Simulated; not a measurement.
# ZrO2 with yttrium replacing Zr: Gradients around a point defect

Defect: yttrium replacing Zr, cell charge -1, 24 atoms; a supercell of ZrO2 (fluorite type, Fm-3m) built from a COD entry (the entry's cell lengths or inner coordinates differ somewhat from later room-temperature determinations), with all atoms left at the host's positions.

Space group Fm-3m (No. 225); a = 10.1400 Å.

| site | Wyckoff | site symmetry | x | y | z |
| --- | --- | --- | --- | --- | --- |
| Y | 4a | m-3m | 0.0000 | 0.0000 | 0.0000 |
| Zr2 | 24d | m.mm | 0.2500 | 0.2500 | 0.0000 |
| Zr8 | 4b | m-3m | 0.5000 | 0.5000 | 0.5000 |
| O9 | 32f | .3m | 0.1250 | 0.1250 | 0.1250 |
| O12 | 32f | .3m | 0.6250 | 0.3750 | 0.3750 |

One atom of each set is listed; the run and its k-mesh use a cell of 24 atoms with edges of 7.17, 7.17, 7.17 Å.

The numbers come from a DFT calculation (PBE, plane waves and PAW, scalar-relativistic, 420 eV cutoff, Γ-centred 3×3×3 k-points, Fermi–Dirac smearing 0.01 eV, cell charge -1).

C_Q = eQV_zz/h, which is 24.18 MHz for Q = 1 b and V_zz = 10²¹ V/m²; η = (V_xx − V_yy)/V_zz.

Moments used: Q(17O) = -25.58 mb; Q(91Zr) = -176.0 mb. A dash for C_Q marks nuclei without such a moment.

**Question.** List the sites by distance from the defect with their parameters.

**Answer.** The run is not spin-polarised.

| site | atoms alike | distance (Å) | to the next image (Å) | V_zz (10²¹ V/m²) | η | C_Q (MHz) |
| --- | --- | --- | --- | --- | --- | --- |
| Y | 1 | 0.00 | 7.17 | 0.00 | – | – |
| O9 | 8 | 2.20 | 5.52 | -1.89 | 0.00 | 1.17 |
| Zr2 | 6 | 3.59 | 3.59 | 1.32 | 0.58 | -5.63 |
| O12 | 8 | 4.20 | 4.20 | -0.22 | 0.00 | 0.134 |
| Zr8 | 1 | 5.07 | 5.07 | 0.00 | – | 0 |

In the pure host every site is cubic and has no gradient, so all of these come from the defect and its images.

The impurity has 8 O at 2.20 Å.

The defect repeats with the cell of 24 atoms, so it feels its images. Zr2, O12 and Zr8 lie about as near to a second image as to the first, so V_zz and η there (zeros too) aren't those beside a lone defect. This high-symmetry form of ZrO2 is unstable when cold, to shifts of the oxygen columns, towards the tetragonal form. The symmetry of the cell holds that distortion back, wholly or in part, and it would change the field gradients, the more the larger the distortion. A uniform background compensates the cell's charge. Without spin–orbit coupling (the program notes it for Y and Zr) the gradients can shift by some per cent, and by up to a factor of two, as the program warns. The cell keeps the host's lattice, and with the defect in it the PBE pressure is 8 GPa (in a charged cell this depends on the convention for the mean potential). The neighbours have not yet relaxed around the defect (largest force 1.8 eV/Å), and relaxing can change the values around it severalfold.

Hardware: 1 thread of Arm Neoverse V1 (aarch64; 8 cores open to the job, memory cap 3.0 GiB, no GPU), a shared host with a load of 0.7 a core. Wall time 20 s, CPU time 20 s, peak memory 0.66 GiB.
